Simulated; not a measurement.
All numbers below come from DFT, PBE, PAW with the program's default frozen-core files, scalar-relativistic.

Each compound is held at the geometry listed; prototypes and MP cells needn't be known phases (conventional cell, sites, settings):

ZrCo3B2: P6/mmm, a = 4.86 Å, b = 4.86 Å, c = 3.04 Å, α = 90.00°, β = 90.00°, γ = 120.00°; Zr 1a (0.000 0.000 0.000), Co 3g (0.500 0.000 0.500), B 2c (0.333 0.667 0.000); COD 1510632, reported; 7×7×10 k mesh, smearing 0.05 eV, cell moment 0.0 μB from parallel starts
GdCo3B2: P6/mmm, a = 5.06 Å, b = 5.06 Å, c = 3.02 Å, α = 90.00°, β = 90.00°, γ = 120.00°; Gd 1a (0.000 0.000 0.000), Co 3g (0.500 0.000 0.500), B 2c (0.333 0.667 0.000); COD 1511012, reported; 7×7×10 k mesh, smearing 0.05 eV, cell moment 6.9 μB from parallel starts
ThB2Ru3: P6/mmm, a = 5.53 Å, b = 5.53 Å, c = 3.07 Å, α = 90.00°, β = 90.00°, γ = 120.00°; Th 1a (0.000 0.000 0.000), B 2c (0.333 0.667 0.000), Ru 3g (0.500 0.000 0.500); COD 4331431, reported; 6×6×9 k mesh, smearing 0.05 eV, no spin
YCo3B2: P6/mmm, a = 5.03 Å, b = 5.03 Å, c = 3.04 Å, α = 90.00°, β = 90.00°, γ = 120.00°; Y 1a (0.000 0.000 0.000), Co 3g (0.500 0.000 0.500), B 2c (0.333 0.667 0.000); COD 1510629, reported; 7×7×10 k mesh, smearing 0.05 eV, cell moment 0.0 μB from parallel starts

Semilocal functionals without a Hubbard term describe localised f shells poorly; where the shell is localised, the real material differs.

Semilocal functionals give too small gaps and can close them; gaps under 0.4 eV may also close off the mesh.

Spin–orbit coupling is left out, though it moves levels of the heavy atoms by tenths of an eV or more.

Task: Order by the Bader charge on B, lowest value first.
A. ZrCo3B2 (P6/mmm)
B. ThB2Ru3 (P6/mmm)
C. GdCo3B2 (P6/mmm)
D. YCo3B2 (P6/mmm)

Result: D (-0.47 e), C (-0.45 e), A (-0.43 e), B (-0.32 e).

Time and hardware: 4 timed runs behind this (inputs of 6 atoms) needed 25 to 48 s of wall time each, on 2 threads (processor not recorded). The program was a development build.
